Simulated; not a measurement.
Here is a calculation.

The input input.yaml:

```yaml
crystal:
  lattice:
    - [3.6801875022, 0.0, 0.0]
    - [-1.8400937511, 3.1871358676, 0.0]
    - [0.0, 0.0, 6.02366704]
  atoms:
    - { symbol: As, position: [0.3333333333, 0.6666666667, 0.25] }
    - { symbol: As, position: [0.6666666667, 0.3333333333, 0.75] }
    - { symbol: Ti, position: [0.0, 0.0, 0.0] }
    - { symbol: Ti, position: [0.0, 0.0, 0.5] }
kpoints:
  mp_grid: { grid: [8, 8, 5] }
scf:
  occupations: { method: fermi_dirac, width: 0.05 }
hamiltonian:
  xc: pbesol
  pseudopotentials: { kind: all_electron, datasets: crystal }
output:
  forces: true
  stress: true
  eigenvalues: true
  dos: { projected: false, de: 0.1, e_range: [-10, 10] }
```

Potentials or basis: all-electron PAW datasets made for the crystal.

Command:

```console
$ dft run input.yaml --threads 2 --pin off --max-ram 8192MiB --backend cpu --events-out ev --progress --plain --runs-dir out
```

What does it give for the pressure?

-3.5 GPa.

Estimate the band gap on the k mesh.

none (metal or under the smearing width).

Stress tensor (GPa, compression positive):
```
-4.09  0.00  0.00
 0.00 -4.09  0.00
 0.00  0.00 -2.39
```

Caveat: the program warned that the printed levels may be off, so bands, gaps and densities of states are rough.

Cost: the run behind this (4 atoms in its input) took 6.2 s of wall time on 2 threads of Arm Neoverse V2, with a peak memory of 0.54 GiB. The host was shared, and the program was a development build.
